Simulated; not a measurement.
# CrSBr (Pmmn): a series of runs

One crystal, CrSBr, is run at these levels: RPBE, revPBE; tasks: band structure.

Program: an electronic-structure code. These are calculated values, not measurements. Logs are shortened: lines on timing, memory, paths and dates and some standing lists are left out, and cuts for length are marked.

**The experiment to reproduce.**

From “Large Exciton Binding Energy in the Bulk van der Waals Magnet CrSBr”, 2024, arxiv:2403.13897, for a bulk crystal of CrSBr: band gap 1.5 ± 0.2 eV.

The results are compared with them further down.

## 1. Starting point

The structure is orthorhombic, space group Pmmn (No. 59). The conventional cell has a = 3.540 Å, b = 4.755 Å, c = 8.394 Å, α = 90.00°, β = 90.00°, γ = 90.00°. Around Br (site symmetry mm2) lie 2 Cr at 2.51 Å. Cr (site symmetry mm2) is surrounded by 4 S at 2.39 to 2.42 Å and 2 Br at 2.51 Å. S (site symmetry mm2) is surrounded by 4 Cr at 2.39 to 2.42 Å.

The cell is a database's computed one.

## 2. Band structure, RPBE, collinear spin, ferromagnetic start

input.yaml

```yaml
crystal:
  lattice:
    - [3.54045614, 0.0, 0.0]
    - [0.0, 4.75547185, 0.0]
    - [0.0, 0.0, 8.39404235]
  atoms:
    - { symbol: Br, position: [0.5, 0.5, 0.33404214] }
    - { symbol: Br, position: [0.0, 0.0, 0.66595786] }
    - { symbol: Cr, position: [0.0, 0.5, 0.1212566], spin: 3.0 }
    - { symbol: Cr, position: [0.5, 0.0, 0.8787434], spin: 3.0 }
    - { symbol: S, position: [0.0, 0.0, 0.07049857] }
    - { symbol: S, position: [0.5, 0.5, 0.92950143] }
hamiltonian:
  xc: rpbe
  pseudopotentials: { kind: paw }
magnetization:
  spin_polarized: true
kpoints:
  mp_grid: { grid: [8, 6, 3] }
  band_path:
    path:
      - [[0.0, 0.0, 0.0], [0.5, 0.0, 0.0], [0.5, 0.5, 0.0], [0.0, 0.5, 0.0], [0.0, 0.0, 0.0], [0.0, 0.0, 0.5], [0.5, 0.0, 0.5], [0.5, 0.5, 0.5], [0.0, 0.5, 0.5], [0.0, 0.0, 0.5]]
      - [[0.0, 0.5, 0.0], [0.0, 0.5, 0.5]]
      - [[0.5, 0.0, 0.5], [0.5, 0.0, 0.0]]
      - [[0.5, 0.5, 0.0], [0.5, 0.5, 0.5]]
    npoints: 14
scf:
  occupations: { method: fermi_dirac, width: 0.05 }
  n_extra_bands: 15
output:
  forces: true
  stress: true
  eigenvalues: true
  fatbands: true
```

Potentials or basis: built-in PAW.

The run is started by

```
dft run input.yaml --threads 2 --pin off --max-ram 5632MiB --backend cpu --events-out ev --progress --plain --runs-dir out
```

What it wrote:

```text
Warning: RAYON_NUM_THREADS=2 ignored (pool sized by the plan → 2); use --threads N
scf.n_extra_bands = 15 over 27 filled bands (N_el = 54.0): the run solves 42 bands
Engine: dft, x86_64-unknown-linux-gnu
Pseudopotentials: kind: paw
Pseudopotential: Br, paw, valence charge 7, recommended cutoff 420 eV (normal), Br.paw
Pseudopotential: Cr, paw, valence charge 14, recommended cutoff 420 eV (normal), Cr.paw
Pseudopotential: S, paw, valence charge 6, recommended cutoff 420 eV (normal), S.paw
Functional definition: RPBE
  parameter kappa = 0.804
  parameter beta = 0.06672455060314922
  exchange = rpbe_x(kappa = kappa, mu = beta*pi^2/3)
  correlation = pbe_c(beta = beta)
Crystal: 6 atoms, lattice volume = 141.327 Å³
Basis set: ecut = 420 eV, 2721 PW (Γ), exchange–correlation on 48×64×120 points (8 copies of the dense FFT grid, shifted against one another)
Bands: 42, of which v1, the nominal top of the filled ones, is band 27 counted from 1 (26 counted from 0)
Symmetry: 8 space group operations
Space group: Pmmn (ITA 59), of the structure as read, at distance tolerance 5.2e-5 Å
Magnetic group: BNS 59.405 (UNI 503), of the structure as read, at distance tolerance 5.2e-5 Å
k-points: 40 of 144
Non-local potential: Br, projectors of the file, l = 0: 2, l = 1: 2, l = 2: 2
Non-local potential: Cr, projectors of the file, l = 0: 3, l = 1: 2, l = 2: 3, l = 3: 1
Non-local potential: S, projectors of the file, l = 0: 2, l = 1: 2, l = 2: 2
PAW form: soft (Blöchl's): semilocal exchange-correlation on the pseudo side does not see the compensation charge
PAW frozen core: Br, regenerated for the run's functional, and the local potential with it (the file was generated under x = pbe(κ = 0.804, μ = 0.2195149727645171), c = pbe(β = 0.06672455060314922))
PAW frozen core: Cr, regenerated for the run's functional, and the local potential with it (the file was generated under x = pbe(κ = 0.804, μ = 0.2195149727645171), c = pbe(β = 0.06672455060314922))
PAW frozen core: S, regenerated for the run's functional, and the local potential with it (the file was generated under x = pbe(κ = 0.804, μ = 0.2195149727645171), c = pbe(β = 0.06672455060314922))
PAW one-centre angular grid: Br, 110 points (default); XC on 64 Gauss nodes
PAW one-centre angular grid: Cr, 590 points (default); XC on 64 Gauss nodes
PAW one-centre angular grid: S, 110 points (default); XC on 64 Gauss nodes
Initial density: superposition of atomic densities (chi_scale 0.1, normalization cell, long waves kept (reshape's long-wave potential 0.92 eV rms))
Starting moments: Σ|m| = 6 μB on 2 of 6 sites
Initial wavefunctions: pseudopotential atomic-orbital guess
Functional: x = rpbe, c = pbe(β = 0.06672455060314922)
SCF iter   1: F=—  HF=-14165.733453 eV  |F-HF|=—  |Δ(HF+E_count)|=         —  Δρ=5.27e-2 (↑5.27e-2 ↓3.48e-2)  dr2=5.29e1  dr2_m=6.70e-1  M=5.933 μB ∫|m|=6.830 μB  β_m=0.30  ethr=3.10e-3  ⟨swp⟩=8.9  Hψ=17425  notcnv=0  defer=26
Mixer restart at iter 1: flushing history
preconditioner: auto → Kerker (q_TF=auto, 2.324 Å⁻¹)  [metal: Δε(μ)=0.109 eV  Ē_g=10.001 eV  σ=0.050 eV  W_gap=0.46  n_scr=30 (ndim 8)  ℏωp=19.3 eV  f_vac=0.092  D(μ)=1.95/eV (n_scr^D=10)]
spin=Collinear: Kerker preconditioning applied to the charge; magnetization (m = ρ↑ − ρ↓) channel mixes plain (no charge-response kernel on spin).
SCF iter   2: F=—  HF=-14162.511459 eV  |F-HF|=—  |Δ(HF+E_count)|=    3.22e0  Δρ=2.70e-2 (↑2.70e-2 ↓2.56e-2)  dr2=2.21e1  dr2_m=2.64e-1  M=6.000 μB ∫|m|=6.632 μB  β_m=0.48  ethr=3.10e-3  ⟨swp⟩=3.0  Hψ=5881  notcnv=0  defer=433
SCF iter   3: F=—  HF=-14160.090701 eV  |F-HF|=—  |Δ(HF+E_count)|=    2.42e0  Δρ=1.35e-2 (↑1.35e-2 ↓1.01e-2)  dr2=4.32e0  dr2_m=7.42e-2  M=6.000 μB ∫|m|=6.715 μB  β_m=0.52  ethr=3.10e-3  ⟨swp⟩=3.1  Hψ=6346  notcnv=0  defer=467
SCF iter   4: F=—  HF=-14159.506862 eV  |F-HF|=—  |Δ(HF+E_count)|=   5.84e-1  Δρ=6.27e-3 (↑6.27e-3 ↓5.89e-3)  dr2=1.22e0  dr2_m=3.68e-3  M=6.000 μB ∫|m|=6.712 μB  β_m=0.68  ethr=3.10e-3  ⟨swp⟩=2.2  Hψ=4682  notcnv=0  defer=538
SCF iter   5: F=—  HF=-14159.263267 eV  |F-HF|=—  |Δ(HF+E_count)|=   2.44e-1  Δρ=3.59e-3 (↑3.59e-3 ↓3.50e-3)  dr2=2.52e-1  dr2_m=2.26e-3  M=6.000 μB ∫|m|=6.725 μB  β_m=0.84  ethr=2.27e-3  ⟨swp⟩=2.7  Hψ=4769  notcnv=0  defer=538
SCF iter   6: F=—  HF=-14159.278991 eV  |F-HF|=—  |Δ(HF+E_count)|=         —  Δρ=1.89e-3 (↑1.89e-3 ↓1.58e-3)  dr2=5.63e-2  dr2_m=2.27e-4  M=6.000 μB ∫|m|=6.721 μB  β_m=0.84  ethr=4.67e-4  ⟨swp⟩=2.2  Hψ=5547  notcnv=0  defer=560
Mixer restart at iter 6: flushing history
SCF iter   7: F=—  HF=-14159.294044 eV  |F-HF|=—  |Δ(HF+E_count)|=   1.51e-2  Δρ=1.68e-3 (↑1.68e-3 ↓8.88e-4)  dr2=2.58e-2  dr2_m=4.38e-4  M=6.000 μB ∫|m|=6.704 μB  β_m=0.87  ethr=1.04e-4  ⟨swp⟩=2.5  Hψ=5328  notcnv=0  defer=560
SCF iter   8: F=—  HF=-14159.301128 eV  |F-HF|=—  |Δ(HF+E_count)|=   7.08e-3  Δρ=1.15e-3 (↑1.15e-3 ↓5.99e-4)  dr2=1.87e-2  dr2_m=2.22e-4  M=6.000 μB ∫|m|=6.717 μB  β_m=0.85  ethr=4.78e-5  ⟨swp⟩=2.5  Hψ=5470  notcnv=0  defer=560
SCF iter   9: F=—  HF=-14159.305613 eV  |F-HF|=—  |Δ(HF+E_count)|=   4.48e-3  Δρ=3.68e-4 (↑3.68e-4 ↓3.52e-4)  dr2=3.13e-3  dr2_m=9.16e-6  M=6.000 μB ∫|m|=6.710 μB  β_m=0.93  ethr=3.46e-5  ⟨swp⟩=2.0  Hψ=5097  notcnv=0  defer=560
SCF iter  10: F=—  HF=-14159.305504 eV  |F-HF|=—  |Δ(HF+E_count)|=   1.09e-4  Δρ=4.02e-4 (↑4.02e-4 ↓2.03e-4)  dr2=6.66e-4  dr2_m=1.52e-5  M=6.000 μB ∫|m|=6.716 μB  β_m=0.96  ethr=5.79e-6  ⟨swp⟩=2.0  Hψ=4876  notcnv=0  defer=560
SCF iter  11: F=—  HF=-14159.305648 eV  |F-HF|=—  |Δ(HF+E_count)|=   1.45e-4  Δρ=7.05e-5 (↑7.05e-5 ↓5.63e-5)  dr2=3.21e-5  dr2_m=2.11e-7  M=6.000 μB ∫|m|=6.714 μB  β_m=0.98  ethr=1.23e-6  ⟨swp⟩=2.5  Hψ=4628  notcnv=0  defer=560
SCF iter  12: F=—  HF=-14159.305733 eV  |F-HF|=—  |Δ(HF+E_count)|=   8.47e-5  Δρ=4.85e-5 (↑4.85e-5 ↓2.55e-5)  dr2=6.83e-6  dr2_m=2.22e-7  M=6.000 μB ∫|m|=6.713 μB  β_m=0.99  ethr=5.94e-8  ⟨swp⟩=2.1  Hψ=5398  notcnv=0  defer=560
SCF iter  13: F=—  HF=-14159.305735 eV  |F-HF|=—  |Δ(HF+E_count)|=   1.80e-6  Δρ=1.03e-5 (↑1.03e-5 ↓8.35e-6)  dr2=6.43e-7  dr2_m=4.14e-9  M=6.000 μB ∫|m|=6.714 μB  β_m=1.00  ethr=1.27e-8  ⟨swp⟩=2.4  Hψ=4927  notcnv=0  defer=560
SCF iter  14: F=—  HF=-14159.305735 eV  |F-HF|=—  |Δ(HF+E_count)|=   4.13e-7  Δρ=2.13e-6 (↑2.02e-6 ↓2.13e-6)  dr2=4.61e-8  dr2_m=2.29e-10  M=6.000 μB ∫|m|=6.714 μB  β_m=1.00  ethr=1.19e-9  ⟨swp⟩=2.4  Hψ=5317  notcnv=0  defer=560
SCF iter  15: F=-14159.305735 eV  HF=-14159.305735 eV  |F-HF|=5.82e-10  |Δ(HF+E_count)|=   7.41e-8  Δρ=1.23e-6 (↑1.23e-6 ↓7.04e-7)  dr2=6.02e-9  dr2_m=1.41e-10  M=6.000 μB ∫|m|=6.714 μB  ethr=8.55e-11  ⟨swp⟩=11.9  Hψ=18910  notcnv=0
SCF 1 converged in 15 iterations: F = -14159.305735 eV  dr2 = 6.02e-9
NSCF: frozen V_eff on 172 k-points
SCF converged after 15 iterations
Magnetization: 6.0000 μB (30.0000 up, 24.0000 down)
Absolute magnetization: 6.7106 μB (∫|ρ↑−ρ↓|, with the PAW one-centre terms)
Spin contamination: 0.1263 ħ² per cell (⟨S²⟩ above its minimum at these occupations)
Per-site moments (μB) at R_I (Å): [(0.003061468542378152, 1.0373346386238878), (0.0030614685423783136, 1.0373346386238878), (2.727864536919145, 0.9869464738661129), (2.727864536919145, 0.9869464738661129), (-0.10742928825326431, 0.9869464738661129), (-0.10742928825326434, 0.9869464738661129)]
Free energy (F): -14159.305735 eV
Harris-Foulkes:  -14159.305735 eV  (|F-HF|=5.82e-10)
Internal energy: -14159.305429 eV  (E = F + TS)
E sigma→0 (E₀):  -14159.305582 eV
Entropy (-TS):   -0.000307 eV (-0.051 meV/atom)
Fermi energy:    5.862106 eV
--- Per-component energies (eV) ---
  E_band       = -682.127051
  E_kinetic    = 1162.307515
  E_local      = -6827.259121  (includes V_loc(G=0)·N_el)
  E_nonlocal   = 357.027294
  E_hartree    = 2937.146405
  E_xc         = -1002.070301
  E_vxc        = -733.912279  (∫ρ·V_xc dr)
  E_paw        = -8114.913761  (= ΣΔE_a)
  E_vpaw       = -514.589917  (= ΣTr[D̂ρ^β])
  E_aug_tail   = 0.000766  (compensation charges beyond the density's cutoff)
  E_ewald      = -2671.250551
  E_core_change = -0.293676  (= ΣΔE_core)
  E_smearing   = -0.000307  (= −TS)
  E_closure    = 0.000000  (closes the sum)
  Σ components = -14159.305735   (vs F -14159.305735, Δ=0.00e0)
--- Forces (eV/Å), atoms counted from 1 ---
  atom   1  Br     0.00000000     0.00000000     0.17075130
  atom   2  Br     0.00000000     0.00000000    -0.17075130
  atom   3  Cr     0.00000000     0.00000000    -0.02914489
  atom   4  Cr     0.00000000     0.00000000     0.02914489
  atom   5  S      0.00000000     0.00000000    -0.03709712
  atom   6  S      0.00000000     0.00000000     0.03709712
  max |Σ_I F_I| component: 0.00e0 eV/Å
--- Stress (GPa, compression-positive) ---
        2.773917       0.000000       0.000000
        0.000000       2.177816       0.000000
        0.000000       0.000000       2.670240
  P = ⅓ Tr σ = 2.5407 GPa (25.407 kbar)
--- Band table (eV; the first three rows and the last of 80) ---
  k-point 0 ↑: bands = ["-67.2599", "-67.2587", "-38.5832", "-38.5729", "-38.5487", "-38.5411", "-38.5152", "-38.5104", "-9.2624", "-8.9646", "-7.8980", "-6.2752", "0.2827", "0.7486", "1.3719", "2.0205", "2.6439", "2.8105", "2.9283", "2.9673", "3.5387", "4.0399", "4.0818", "4.3239", "4.5382", "4.5562", "4.7409", "4.9873", "5.4292", "5.5107", "6.2203", "6.2674", "7.5490", "7.6749", "10.6874", "10.7290", "12.5958", "13.1670", "13.3238", "13.7332", "14.4189", "15.2562"]
  k-point 1 ↑: bands = ["-67.2599", "-67.2587", "-38.5832", "-38.5729", "-38.5487", "-38.5411", "-38.5152", "-38.5104", "-9.1988", "-9.0485", "-7.8751", "-6.2751", "0.2846", "0.6064", "1.5771", "2.0260", "2.6108", "2.6905", "3.0664", "3.1319", "3.6093", "3.7919", "4.0399", "4.3559", "4.5374", "4.5561", "4.6518", "4.9193", "5.2583", "5.6726", "6.1366", "6.3420", "7.5981", "7.6604", "10.8674", "11.3987", "12.5109", "12.8101", "13.3696", "13.4549", "14.0905", "14.9163"]
  k-point 2 ↑: bands = ["-67.2599", "-67.2588", "-38.5829", "-38.5742", "-38.5478", "-38.5414", "-38.5149", "-38.5107", "-9.2226", "-8.9690", "-7.8033", "-6.3777", "0.0427", "1.0251", "1.2619", "2.0361", "2.5775", "2.7333", "2.7942", "3.0044", "3.5320", "3.9166", "3.9289", "4.0514", "4.4411", "4.6604", "4.8839", "5.0801", "5.0890", "5.1452", "6.6944", "7.2585", "7.5943", "7.7281", "11.0001", "11.1134", "12.5879", "12.8225", "12.8395", "13.8909", "14.6411", "15.1243"]
  k-point 39 ↓: bands = ["-64.2448", "-64.2448", "-35.5950", "-35.5950", "-35.5696", "-35.5696", "-35.5262", "-35.5262", "-8.6457", "-8.6457", "-6.7385", "-6.7385", "0.0717", "0.0717", "1.6590", "1.6590", "2.3711", "2.3711", "2.8111", "2.8111", "3.0595", "3.0595", "3.8988", "3.8988", "7.4951", "7.4951", "8.0044", "8.0044", "8.1198", "8.1198", "9.1053", "9.1053", "9.2807", "9.2807", "12.3916", "12.3916", "13.2200", "13.2200", "14.1639", "14.1639", "14.7692", "14.7692"]
```

It took 37 s on 2 threads of Intel Xeon Platinum 8488C (Sapphire Rapids), shared host; peak memory 1.1 GiB.

What came out:

- Free energy: -14159.3057 eV
- Pressure: 2.5 GPa
- Largest force: 0.171 eV/Å
- Band gap on the k mesh: 0.46 eV, direct
- Band gap along the path: 0.42 eV, direct
- Net moment: 6.00 μB per cell
- Absolute moment: 6.71 μB per cell
- Site moments: Br +0.00; Cr +2.73; S -0.11 μB

Forces on the atoms (eV/Å):
```
Br   0.000  0.000  0.171
Br   0.000  0.000 -0.171
Cr   0.000  0.000 -0.029
Cr   0.000  0.000  0.029
S    0.000  0.000 -0.037
S    0.000  0.000  0.037
```

Stress tensor (GPa, compression positive):
```
2.77 0.00 0.00
0.00 2.18 0.00
0.00 0.00 2.67
```

Levels at the corners of the path, in eV from the valence-band top:
Spin up:
| point | band 27 | band 28 | band 29 | band 30 | band 31 | band 32 | band 33 | band 34 |
| --- | --- | --- | --- | --- | --- | --- | --- | --- |
| Γ | -0.96 | -0.72 | -0.27 | -0.19 | 0.52 | 0.56 | 1.85 | 1.97 |
| X | -0.90 | -0.90 | -0.56 | -0.56 | 0.45 | 0.45 | 1.83 | 1.83 |
| S | -0.89 | -0.89 | -0.57 | -0.57 | 1.98 | 1.98 | 2.44 | 2.44 |
| Y | -0.60 | -0.60 | -0.49 | -0.49 | 2.11 | 2.11 | 2.41 | 2.41 |
| Γ | -0.96 | -0.72 | -0.27 | -0.19 | 0.52 | 0.56 | 1.85 | 1.97 |
| Z | -1.07 | -0.81 | -0.48 | 0.00 | 0.42 | 0.65 | 1.92 | 1.94 |
| U | -0.90 | -0.90 | -0.53 | -0.53 | 0.46 | 0.46 | 1.83 | 1.83 |
| R | -0.91 | -0.91 | -0.62 | -0.62 | 1.89 | 1.89 | 2.37 | 2.37 |
| T | -0.60 | -0.60 | -0.59 | -0.59 | 2.11 | 2.11 | 2.33 | 2.33 |
| Z | -1.07 | -0.81 | -0.48 | 0.00 | 0.42 | 0.65 | 1.92 | 1.94 |
| Y | -0.60 | -0.60 | -0.49 | -0.49 | 2.11 | 2.11 | 2.41 | 2.41 |
| T | -0.60 | -0.60 | -0.59 | -0.59 | 2.11 | 2.11 | 2.33 | 2.33 |
| U | -0.90 | -0.90 | -0.53 | -0.53 | 0.46 | 0.46 | 1.83 | 1.83 |
| X | -0.90 | -0.90 | -0.56 | -0.56 | 0.45 | 0.45 | 1.83 | 1.83 |
| S | -0.89 | -0.89 | -0.57 | -0.57 | 1.98 | 1.98 | 2.44 | 2.44 |
| R | -0.91 | -0.91 | -0.62 | -0.62 | 1.89 | 1.89 | 2.37 | 2.37 |
Spin down:
| point | band 22 | band 23 | band 24 | band 25 | band 26 | band 27 |
| --- | --- | --- | --- | --- | --- | --- |
| Γ | -1.24 | -0.75 | -0.68 | 1.31 | 1.38 | 1.41 |
| X | -2.09 | -1.81 | -1.81 | 1.56 | 1.56 | 1.87 |
| S | -2.57 | -1.87 | -1.87 | 1.82 | 1.82 | 2.34 |
| Y | -1.72 | -1.64 | -1.64 | 1.36 | 1.36 | 2.10 |
| Γ | -1.24 | -0.75 | -0.68 | 1.31 | 1.38 | 1.41 |
| Z | -1.85 | -0.84 | -0.75 | 1.36 | 1.38 | 1.40 |
| U | -2.10 | -1.82 | -1.82 | 1.60 | 1.60 | 1.89 |
| R | -2.67 | -1.78 | -1.78 | 1.78 | 1.78 | 2.29 |
| T | -1.72 | -1.15 | -1.15 | 1.35 | 1.35 | 2.10 |
| Z | -1.85 | -0.84 | -0.75 | 1.36 | 1.38 | 1.40 |
| Y | -1.72 | -1.64 | -1.64 | 1.36 | 1.36 | 2.10 |
| T | -1.72 | -1.15 | -1.15 | 1.35 | 1.35 | 2.10 |
| U | -2.10 | -1.82 | -1.82 | 1.60 | 1.60 | 1.89 |
| X | -2.09 | -1.81 | -1.81 | 1.56 | 1.56 | 1.87 |
| S | -2.57 | -1.87 | -1.87 | 1.82 | 1.82 | 2.34 |
| R | -2.67 | -1.78 | -1.78 | 1.78 | 1.78 | 2.29 |

Caveat: only a ferromagnetic start was run, and an antiferromagnetic order may lie lower in energy; the PAW data sets come from PBE, with cores solved anew for the run's functional, which leaves a small shift of forces and pressure.

[end of part 1 of 2]
